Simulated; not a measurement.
Runs of the program on SrAs2Pd2. The structure is tetragonal, space group I4/mmm (No. 139). The conventional cell has a = 4.398 Å, b = 4.398 Å, c = 10.309 Å, α = 90.00°, β = 90.00°, γ = 90.00°. Pd (site symmetry -4m2) has 4 As at 2.56 Å as nearest neighbours. Sr (site symmetry 4/mmm) is surrounded by 8 As at 3.36 Å and 8 Pd at 3.39 Å. Around As (site symmetry 4mm) lie 1 As at 2.55 Å and 4 Pd at 2.56 Å. The cell is a database's computed one.

```tsv
level	gap on the mesh (eV)	pressure (GPa)	relaxed volume (Å³/atom)
PBEsol+D3(BJ)	-	0.0	(a)
RPBE+D3(BJ)	none	0.0	16.07
RPBE+D4	none	0.0	19.69
PBEsol+D4	-	0.0	19.00
```

Alike in all rows: task relaxation of cell and atoms; potentials or basis built-in PAW; no spin polarisation; cell relaxed; k mesh 9 × 9 × 9; cutoff (eV) 420; smearing fermi-dirac 0.05 eV.

Q: Estimate the missing entries.

A: (a) 18.54.

Caveats: the plane-wave basis is chosen anew once the cell has moved, so the energies of steps on either side of that aren't comparable; the PAW data sets come from PBE, with cores solved anew for the run's functional, which leaves a small shift of forces and pressure; pairwise dispersion overbinds metals, which lowers pressure and volume (some runs); the volume moved by over 15 % (some runs).

A k mesh can miss the band edges, and the runs leave out spin-orbit coupling on As, Pd, Sr.

A gap of «none» marks a metal or a gap under the smearing width.

Runs at the PBE level aren't shown here.

Wall times with 5 atoms in the input: PBEsol+D4 cell relaxation, 13 s; RPBE+D4 cell relaxation, 14 s; PBEsol+D3(BJ) cell relaxation, 15 s; RPBE+D3(BJ) cell relaxation, 23 s. They ran on 2 threads of AMD EPYC 9R45 (Zen 5). The times give a sense of scale, and aren't a controlled comparison. The hosts were shared, and the program was a development build.
